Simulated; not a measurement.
# Field gradients of K₄Al₃Si₃ClO₁₂ from run to run

Cell of run 1: an entry of the Crystallography Open Database (COD; perhaps a calculated or model structure) whose atoms were relaxed with PBE, the cell held.

Space group P-43n (No. 218); a = 9.2530 Å.

```csv
site,Wyckoff,site symmetry,x,y,z
K,8e,.3.,0.1837,0.1837,0.1837
Al,6c,-4..,0.2500,0.5000,0.0000
Si,6d,-4..,0.2500,0.0000,0.5000
Cl,2a,23.,0.0000,0.0000,0.0000
O,24i,1,0.1539,0.1447,0.4720
```

One atom of each set is listed.

All runs are DFT with the program (plane waves and PAW, scalar-relativistic unless spin–orbit coupling is named, Γ-centred meshes, Fermi–Dirac smearing where given) in this cell.

Run 1: PBE, atoms relaxed; 420 eV, 3×3×3 k-points, smearing 0.02 eV.
Run 2: r2SCAN, at the relaxed atoms; 500 eV, 3×3×3 k-points, smearing 0.02 eV.
Run 3: PBEsol, at the relaxed atoms; 420 eV, 3×3×3 k-points, smearing 0.02 eV.

```json
{"run": "1", "K V_zz (η)": "0.14 (0.00)", "Al V_zz (η)": "-0.24 (0.00)", "Si V_zz (η)": "0.30 (0.00)", "O V_zz (η)": "6.84 (0.11)"}
{"run": "2", "K V_zz (η)": "0.088 (0.00)", "Al V_zz (η)": "-0.21 (0.00)", "Si V_zz (η)": "0.36 (0.00)", "O V_zz (η)": "6.67 (0.14)"}
{"run": "3", "K V_zz (η)": "?", "Al V_zz (η)": "?", "Si V_zz (η)": "?", "O V_zz (η)": "?"}
```

V_zz in 10²¹ V/m²; 4 of the 5 sets of like atoms are followed.

Question: Estimate the row of run 3.

Answer: K: 0.065 (0.00); Al: -0.23 (0.00); Si: 0.31 (0.00); O: 6.69 (0.10). It lies nearest to run 1, from whose tensors on these sites it differs by 0.15 at most (largest principal value of the difference, on O).

The database entry as given showed forces above 3 eV/Å or a pressure above 30 GPa, though relaxing it moves no atom far. With these PAW files V_zz is typically within 2 to 3 % of all-electron values, but misses above 10 % occur on Al.

Time and hardware: 3 timed runs behind this (inputs of 46 atoms) took 37 s to 2.6 min of wall time each, on one thread of AMD EPYC 9R45 (Zen 5). Launch command: `dft run input.yaml --threads 1 --pin off --max-ram 3072MiB --backend cpu --events-out ev --progress --plain --runs-dir out`. The hosts were shared, so the times are rough. The program was a development build.
